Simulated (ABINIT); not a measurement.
CaCl2 (Hydrophilite):

```
Ca Cl
1.0
     6.24000    0.00000    0.00000
     0.00000    6.43000    0.00000
     0.00000    0.00000    4.20000
Ca Cl
2 4
Cartesian
  3.1200 3.2150 2.1000
  0.0000 0.0000 0.0000
  1.4040 5.3047 2.1000
  4.8360 1.1252 2.1000
  4.5240 4.3403 0.0000
  1.7160 2.0897 0.0000
```

* Program: ABINIT 10.8.3 (patched build)
* Task: single point
* Functional: PBE
* Potentials or basis: JTH PAW PBE v2.0
* Cutoff: 680 eV
* k mesh: 5 × 4 × 6
* Occupations: fermi-dirac, width 0.05 eV
* Spin: no spin polarisation

On this cell: pressure 0.8 GPa; largest force 0.170 eV/Å; band gap on the k mesh 5.40 eV, direct.

The same run follows on a disturbed copy (atoms moved at random, drawn with an rms of 0.05 Å):

```
Ca Cl
1.0
     6.24000    0.00000    0.00000
     0.00000    6.43000    0.00000
     0.00000    0.00000    4.20000
Ca Cl
2 4
Direct
  0.48963 0.50072 0.50272
  0.00363 0.00613 0.99132
  0.22499 0.81774 0.49960
  0.77033 0.17448 0.49852
  0.73272 0.67331 0.00439
  0.27552 0.33115 0.00951
```

Problem. What changes?

Solution. The energy moves by +7.8 meV/atom; pressure 0.8 GPa; largest force 0.565 eV/Å; band gap on the k mesh 5.31 eV, direct.

Forces on the atoms (eV/Å):
```
Ca   0.559  0.006  0.083
Ca  -0.179 -0.167  0.104
Cl  -0.302  0.446 -0.044
Cl   0.168 -0.133 -0.037
Cl  -0.205 -0.126 -0.007
Cl  -0.041 -0.025 -0.099
```

Stress tensor (GPa, compression positive):
```
 0.88 -0.18  0.09
-0.18  1.37  0.08
 0.09  0.08  0.16
```

Caveats: an odd mesh through Γ misses points on the zone boundary, where band edges often lie.

Timing: of two timed runs behind this (PBE single point; inputs of 6 atoms), the shorter needed 4.6 min of wall time and the longer 11 min, on one thread of Arm Neoverse V1. Launch command: `abinit run.abi > log 2>&1`. The hosts were shared, so the times are rough.
